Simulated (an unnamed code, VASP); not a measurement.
# Two plane-wave programs on HgS

Contents of INCAR:

```
SYSTEM = HgS
  PREC = Accurate
  ENCUT = 520
  EDIFF = 1E-6
  ISMEAR = 0
  SIGMA = 0.012
  LREAL = .FALSE.
  LASPH = .TRUE.
  NELM = 100
  ALGO = Fast
  ISIF = 2
  LWAVE = .FALSE.
  LCHARG = .TRUE.
  GGA = PE
  LELF = .TRUE.
  LVHAR = .TRUE.
  NBANDS = 16
```

KPOINTS

```
regular mesh
0
G
  8 8 8
  0 0 0
```

POSCAR

```
HgS
1.0
    0.0000000000      2.9258500000      2.9258500000
    2.9258500000      0.0000000000      2.9258500000
    2.9258500000      2.9258500000      0.0000000000
Hg S
1 1
Direct
    0.0000000000      0.0000000000      0.0000000000
    0.7500000000      0.7500000000      0.7500000000
```

input.yaml

```yaml
crystal:
  lattice:
    - [0.0, 2.92585, 2.92585]
    - [2.92585, 0.0, 2.92585]
    - [2.92585, 2.92585, 0.0]
  atoms:
    - { symbol: Hg, position: [0.0, 0.0, 0.0] }
    - { symbol: S, position: [0.75, 0.75, 0.75] }
hamiltonian:
  xc: pbe
  pseudopotentials: { kind: paw }
kpoints:
  mp_grid: { grid: [8, 8, 8] }
scf:
  occupations: { method: gaussian, width: 0.012 }
output:
  forces: true
  stress: true
  eigenvalues: true
```

Measurements of this composition are mostly on another form, of space group No. 152.

Alike in both runs: task single point; functional PBE; k mesh 8 × 8 × 8; occupations gaussian, width 0.012 eV; no spin polarisation.

```csv
,VASP,unnamed code
version,VASP 6.6.1,unnamed code
potentials or method,"VASP PAW PBE potentials, release 64 (Hg, S)",unnamed-code PAW
plane-wave cutoff (eV),520,420
valence electrons in the cell,18,26
```

The unnamed code gave:

```
gap on the k mesh at the Fermi level (eV) : none
pressure (GPa)                            : 4.3
```

Q: What did VASP give for the same quantities?

A: gap on the k mesh at the Fermi level (eV): none; pressure (GPa): 4.6.

A gap of «none» marks a metal or a gap that the smearing closes. The two sets of potentials don't hold the same shells in valence.

The runs have no spin-orbit coupling, so splittings on Hg are missing.

Cost of the runs:

|  | VASP | unnamed code |
| --- | --- | --- |
| wall time | not given | 2 s |
| run on | 1 core | 2 threads |
| processor | AMD EPYC 9R45 (Zen 5) | Intel Xeon at 2.5 GHz (Skylake/Cascade Lake) |
| launch command | `mpirun -np 1 vasp_std > vasp.out` | `dft run input.yaml --threads 2 --pin off --max-ram 5632MiB --backend cpu --events-out ev --progress --plain --runs-dir out` |

Each run was timed once on a shared host, so it is rough. A run may also have computed things that aren't shown. The unnamed code was a development build. These times show the scale of the cost.
